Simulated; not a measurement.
A first try at a convergence test of the plane-wave cutoff of GaCuSe2, space group P4/mmm, using the Python package of the program (0.2.0).

`gacuse2_ecut.py`:
```python
import argparse

import dft as az
from pymatgen.core import Lattice, Structure
from pymatgen.io.ase import AseAtomsAdaptor
from tabulate import tabulate

parser = argparse.ArgumentParser(description='Cutoff test for GaCuSe2.')
parser.add_argument('--xc', required=True, help='exchange-correlation functional')
parser.add_argument('--k-density', type=float, required=True, help='k-point sampling')
parser.add_argument('--occupations', default='fixed', help='how the bands are filled')
parser.add_argument('--scf-tol', type=float, required=True, help='SCF tolerance (eV)')
args = parser.parse_args()

pmg_structure = Structure(
    Lattice([[3.774416, 0.0, 0.0], [0.0, 3.774416, 0.0], [0.0, 0.0, 5.265891]]),
    ['Ga', 'Cu', 'Se', 'Se'],
    [
        [0.5, 0.5, 0.5],
        [0.0, 0.0, 0.0],
        [0.0, 0.0, 0.5],
        [0.5, 0.5, 0.0],
    ],
)
gacuse2 = az.Crystal.from_ase(AseAtomsAdaptor.get_atoms(pmg_structure))

model = (
    gacuse2.calculation()
    .functional(args.xc)
    .kpoints(density=args.k_density)
    .occupations(args.occupations)
    .scf(tolerance=args.scf_tol)
)

rows = []
for value in [250, 350, 450, 550, 650]:
    r = model.basis(value).run(threads=1).report
    rows.append((value, r['free_energy_ev'] / len(r['lattice']['sites']), r['n_iterations'], r['n_pw']))

print(tabulate(rows, headers=['cutoff (eV)', 'F/atom (eV)', 'iterations', 'plane waves'], floatfmt='.4f', tablefmt='simple'))

for row in rows[:-1]:
    shift = 1000 * (row[1] - rows[-1][1])
    print(f'{row[0]}: {shift:+.2f} meV/atom' + ('  (within 5 meV)' if abs(shift) < 5 else ''))
```

```console
$ python gacuse2_ecut.py --xc PBE --k-density 2.3 --scf-tol 1e-07
DeckWarning: basis.ecutwfc = 250 eV is below the records' recommended 420 eV, and the density's cutoff is lower with it unless basis.ecutrho_ratio is high enough to keep the records' density cutoff: compare with a run at a higher cutoff
RunWarning: iter 1: σ=0 fill of 32 bands saw a band overlap (occupied 11.4536 eV > unoccupied 9.0967 eV) — on an unconverged iterate often a transient of an unconverged empty band; one that stands at the close is told there (band_overlap_at_count); if the run [...]
RunWarning: a fill by count may have filled part of one level: at k-index 0 the highest filled band, 9.833858 eV, and the lowest empty band, 9.833858 eV, stand 3.375e-14 eV apart, within the solve's uncertainty, 3.162e-4 eV. If they are one level, whatever [...]
RunWarning: the bands overlap at the fill by count (32 filled at each k-point of a channel): the highest filled level, 11.180979 eV at k-index 5, stands 2.4294 eV over the lowest empty one, 8.751561 eV at k-index 10, so that a fill of the lowest levels lies [...]
DeckWarning: basis.ecutwfc = 350 eV is below the records' recommended 420 eV, and the density's cutoff is lower with it unless basis.ecutrho_ratio is high enough to keep the records' density cutoff: compare with a run at a higher cutoff
  cutoff (eV)    F/atom (eV)    iterations    plane waves
-------------  -------------  ------------  -------------
          250     -5335.5640            10            673
          350     -5336.6703             9           1085
          450     -5336.6756             9           1643
          550     -5336.6766             9           2197
          650     -5336.6767             9           2821
250: +1112.66 meV/atom
350: +6.42 meV/atom
450: +1.09 meV/atom  (within 5 meV)
550: +0.10 meV/atom  (within 5 meV)
```
(Warnings from the package without file and line, shortened, repeats left out.)

The script ran to its end, but the result can't be trusted. Why?

The fault: fixed occupations, though the bands overlap at this level of theory. Mended:

```diff
--- before
+++ after
@@ -10,4 +10,5 @@
 parser.add_argument('--k-density', type=float, required=True, help='k-point sampling')
-parser.add_argument('--occupations', default='fixed', help='how the bands are filled')
-parser.add_argument('--scf-tol', type=float, required=True, help='SCF tolerance (eV)')
+parser.add_argument('--occupations', default='fermi_dirac', help='how the bands are filled')
+parser.add_argument('--width-ev', type=float, required=True, help='smearing width (eV)')
+parser.add_argument('--scf-tol', type=float, default=1e-07, help='SCF tolerance (eV)')
 args = parser.parse_args()
@@ -30,3 +31,3 @@
     .kpoints(density=args.k_density)
-    .occupations(args.occupations)
+    .occupations(args.occupations, width=args.width_ev)
     .scf(tolerance=args.scf_tol)
```

With that change:

Output of `python gacuse2_ecut.py --xc PBE --k-density 2.3 --width-ev 0.1`:
```text
DeckWarning: basis.ecutwfc = 250 eV is below the records' recommended 420 eV, and the density's cutoff is lower with it unless basis.ecutrho_ratio is high enough to keep the records' density cutoff: compare with a run at a higher cutoff
DeckWarning: basis.ecutwfc = 350 eV is below the records' recommended 420 eV, and the density's cutoff is lower with it unless basis.ecutrho_ratio is high enough to keep the records' density cutoff: compare with a run at a higher cutoff
  cutoff (eV)    F/atom (eV)    iterations    plane waves
-------------  -------------  ------------  -------------
          250     -5335.6596            10            673
          350     -5336.7732             8           1085
          450     -5336.7786             8           1643
          550     -5336.7796             9           2197
          650     -5336.7797             9           2821
250: +1120.07 meV/atom
350: +6.50 meV/atom
450: +1.07 meV/atom  (within 5 meV)
550: +0.10 meV/atom  (within 5 meV)
```
(Warnings from the package without file and line.)

Notes:
- The mesh is modest for a metal, so energies can be off by several to tens of meV an atom and pressures by half a GPa or more; differences at equal mesh fare better.
- This cell is a computed structure, which may not be the phase found in nature.
- Shifts are counted from the last row, which is itself no proven limit.
- It ran for 10 s on 1 thread of Intel(R) Xeon(R) Platinum 8488C (Sapphire Rapids), on a shared host, peak memory 0.56 GiB.

(Lines on the test bed's own set-up are left out of the output.)
